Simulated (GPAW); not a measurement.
AlRh:

```
Rh Al
1.0
     2.97732    0.00000    0.00000
     0.00000    2.97732    0.00000
     0.00000    0.00000    2.97732
Rh Al
1 1
Direct
  0.50000 0.50000 0.50000
  0.00000 0.00000 0.00000
```

The cell comes from a database or a generator and needn't be the stable form of this composition.

```yaml
Program: GPAW 26.7.0
Task: relaxation of cell and atoms
Functional: LDA
Potentials_or_basis: the program's PAW data sets (release 1.2.1) made for this functional
Cutoff: 600 eV
Basis: pw
k_mesh: 9 × 9 × 9
Occupations: fermi-dirac, width 0.05 eV
Spin: no spin polarisation
Hubbard_terms: Rh d U = 8 eV
```

At the start: pressure -13.9 GPa; volume 13.20 Å³/atom.

**Question.** How do energy, volume and symmetry change on relaxing?

**Answer.** Over 4 steps the energy falls by 42.5 meV/atom and the volume is 12.28 Å³/atom (-6.9 %); space group Pm-3m (No. 221, to 0.05 Å).

The path:
```
step  energy change (eV)  largest force (eV/Å)  pressure (GPa)  volume (Å³)
   1              0.0000                0.0000          -13.90        26.39
   2             -0.0472                0.0000           -9.71        25.75
   3             -0.0846                0.0000            1.11        24.43
   4             -0.0850                0.0000           -0.07        24.56
```

Final structure:
```xyz
2
Lattice="2.9068 0.0000 0.0000 0.0000 2.9068 0.0000 0.0000 0.0000 2.9068" Properties=species:S:1:pos:R:3 pbc="T T T"
Rh    1.4534    1.4534    1.4534
Al    0.0000    0.0000    0.0000
```

Caveat: the real-space grid changes only in steps as the cell moves; U without spin polarisation on a metal has little footing; the U is typed as a test and isn't derived for this compound.

Time and hardware: the LDA+U cell relaxation behind this (2 atoms in its input) needed 39 s of wall time on one thread of Arm Neoverse V2. The host was shared, so the time is rough.
